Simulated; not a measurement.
ZnO: moving O off its site

ZnO, F-43m, a = 4.629 Å (as given, not relaxed at this level: -0.9 GPa). This isn't the usual stable structure of the compound. The program: PBE, PAW, 420 eV, Γ-centred 10×10×10 mesh on 2 atoms, Gaussian smearing 0.05 eV; no spin polarisation.

```
CELL_PARAMETERS angstrom
0.00000 2.31450 2.31450
2.31450 0.00000 2.31450
2.31450 2.31450 0.00000
ATOMIC_POSITIONS crystal
Zn 0.00000 0.00000 0.00000
O 0.75000 0.75000 0.75000
```

Atom 2 (O) moves by x along the unit vector (0.000, -0.707, -0.707), with its periodic images; all else is held. y is the free energy of the cell over the start, F the force along the path summed over the moved atoms. Symmetry makes y even in x.

```
  x (Å) y (meV) F (eV/Å)
-0.1000        ?         ?
-0.0500     7.34      0.29
 0.0000     0.00      0.00
 0.0125     0.46     -0.07
 0.0250     1.83     -0.15
 0.0375     4.12     -0.22
 0.0625    11.49     -0.37
 0.0750    16.60     -0.45
 0.0875    22.67     -0.52
```

**Question.** Fit y = c2 x² + c4 x⁴ to the energies of the other rows, give the force constant, and predict energy and force of the missing row.

**Answer.** Least squares on the rows shown. y = 2922.8 x² + 4988.1 x⁴. The force constant is 2 c2 = 5.85 eV/Å² (for all images moving together, not for a lone atom). With two atoms in a cubic cell this is the optical mode at Γ without the LO field: ω = 521.5 √(2 c2/μ) = 352 cm⁻¹ for μ = 12.85 u. The force −dy/dx at the missing row is 0.60 eV/Å (computed 0.60). At x = -0.1000 the fit asked for gives 29.73 meV. The run gave 29.72 meV, so the fit is 0.01 meV too high, a small miss on the scale of the series.

Timing: 9 of the runs behind this (PBE single point; inputs of 2 atoms) needed 0.9 to 4.3 s of wall time each (median 4.2 s), on one thread (processor not recorded). The program was a development build.
